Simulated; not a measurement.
Theory: DFT r2SCAN, scalar-relativistic, plane waves, PAW. Settings: cutoff 500 eV, Γ-centred meshes no coarser than 0.19 Å⁻¹ for metals and 0.3 Å⁻¹ for insulators (2π included), Gaussian smearing.

Temperature and zero-point effects are left out. The comparison covers the computed candidates alone. The k mesh leaves about 4 meV/atom of noise in metals. No dispersion correction is applied, so the spacing between layers, chains or molecules is poorly fixed, and with it the volume and density (C P6_3/mmc). No run is spin-polarised.

23 distinct structures were compared, and only named types are asked about.

Q: Which is lower for C, the graphite or the lonsdaleite structure, and by how much?

A: The graphite structure, by 140 meV/atom. It takes 9.2 Å³/atom against 5.7.

Q: Which is lower for C, the diamond or the graphite structure, and by how much?

A: The graphite structure, by 112 meV/atom. It takes 9.2 Å³/atom against 5.6.

Q: Which is lower for C, the lonsdaleite or the diamond structure, and by how much?

A: The diamond structure, by 28 meV/atom. It takes 5.6 Å³/atom against 5.7.

Timing: 37 of the runs behind this (r2SCAN cell relaxation) needed 3.4 s to 11 min of wall time each (median 43 s), on 1 to 4 threads of various AMD EPYC, Arm Neoverse and Intel Xeon processors (where recorded). Some hosts were shared, and the program was a development build.
